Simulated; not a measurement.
The system is HgS.

```
CELL_PARAMETERS angstrom
0.00000 2.79076 2.79076
2.79076 0.00000 2.79076
2.79076 2.79076 0.00000
ATOMIC_POSITIONS crystal
Hg 0.00000 0.00000 0.00000
S 0.50000 0.50000 0.50000
```

Measurements of this composition are mostly on another form, of space group No. 152.

| Quantity | Value |
| --- | --- |
| Program | unnamed code |
| Task | relaxation of cell and atoms |
| Functional | RPBE |
| Potentials or basis | all-electron LAPW, scalar-relativistic |
| Basis error allowed | 0.001 eV/atom |
| k mesh | 8 × 8 × 8 |
| Occupations | fermi-dirac, width 0.05 eV |
| Spin | no spin polarisation |

At the start: volume 21.74 Å³/atom.

Where does the relaxation end?

Over 5 steps the energy falls by 3.9 meV/atom and the volume is 22.41 Å³/atom (+3.1 %); space group Fm-3m (No. 225, to 0.05 Å).

The path:
| step | energy change (eV) | largest force (eV/Å) | volume (Å³) |
| --- | --- | --- | --- |
| 1 | 0.0000 | 0.0000 | 43.47 |
| 2 | -0.0059 | 0.0000 | 45.51 |
| 3 | -0.0077 | 0.0000 | 44.87 |
| 4 | -0.0077 | 0.0000 | 44.83 |
| 5 | -0.0077 | 0.0000 | 44.83 |

Final structure:
```yaml
crystal:
  lattice:
    - [0.00000, 2.81951, 2.81951]
    - [2.81951, 0.00000, 2.81951]
    - [2.81951, 2.81951, 0.00000]
  atoms:
    - { symbol: Hg, position: [0.00000, 0.00000, 0.00000] }
    - { symbol: S, position: [0.50000, 0.50000, 0.50000] }
```

The RPBE cell relaxation behind this (2 atoms in its input) took 20 s of wall time on one thread of Arm Neoverse V1, with a peak memory of 0.3 GiB. Command: `dft run input.yaml --threads 1 --pin off --max-ram 3072MiB --backend cpu --events-out ev --progress --plain --runs-dir out`. The host was shared, so the time is rough. The program was a development build.
